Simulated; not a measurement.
MnBr₂ (R-3m); U = 5 eV on Mn d.

```
CELL_PARAMETERS angstrom
1.93725 1.11847 6.60320
-1.93725 1.11847 6.60320
0.00000 -2.23694 6.60320
ATOMIC_POSITIONS crystal
Mn 0.00000 0.00000 0.00000
Br 0.74261 0.74261 0.74261
Br 0.25739 0.25739 0.25739
```

Geometry: a structure from the Materials Project; nothing is relaxed.

Functional, mesh and filling: PBE, 7×7×7 k mesh, Fermi–Dirac smearing of 0.02 eV. PAW means the program on its default frozen-core files. Site moments are integrated in spheres about the atoms. Start moments (μB): Mn1 4. DFT+U (Dudarev's form): U = 5.0 eV on Mn d.

Iteration by iteration:

```csv
iteration,Harris–Foulkes energy less the last (meV),density residual (eV),M (μB),∫|m| (μB)
1,-5949.493,1.7e+02,0.7891,1.5321
2,-469.553,6.9e+00,5.0000,5.0006
3,708.232,2.2e+00,5.0000,5.0005
4,779.873,1.2e-01,5.0000,5.0009
5,395.089,6.5e-02,5.0000,5.0009
6,1.792,1.7e-03,5.0000,5.0014
7,0.137,7.5e-04,5.0000,5.0014
8,0.191,1.6e-04,5.0000,5.0014
9,0.052,2.4e-05,5.0000,5.0014
10,0.003,1.3e-06,5.0000,5.0014
11,0.000,5.6e-08,5.0000,5.0014
12,0.000,4.4e-09,5.0000,5.0014
```

Site moments (μB): Mn1 4.58, Br2 0.04, Br3 0.04. Cell moment 5.00 μB.

The magnetic state is the one that this cell and start allow. It needn't be the compound's measured order, which may need a larger cell or be absent.

Cost: the run behind this (3 atoms in its input) took 4.9 s of wall time on 2 threads of Intel Xeon 6975P-C (Granite Rapids), with a peak memory of 0.55 GiB. Launch command: `dft run input.yaml --threads 2 --pin off --max-ram 6144MiB --backend cpu --events-out ev --progress --plain --runs-dir out`. The host was shared, so the time is rough. The program was a development build.
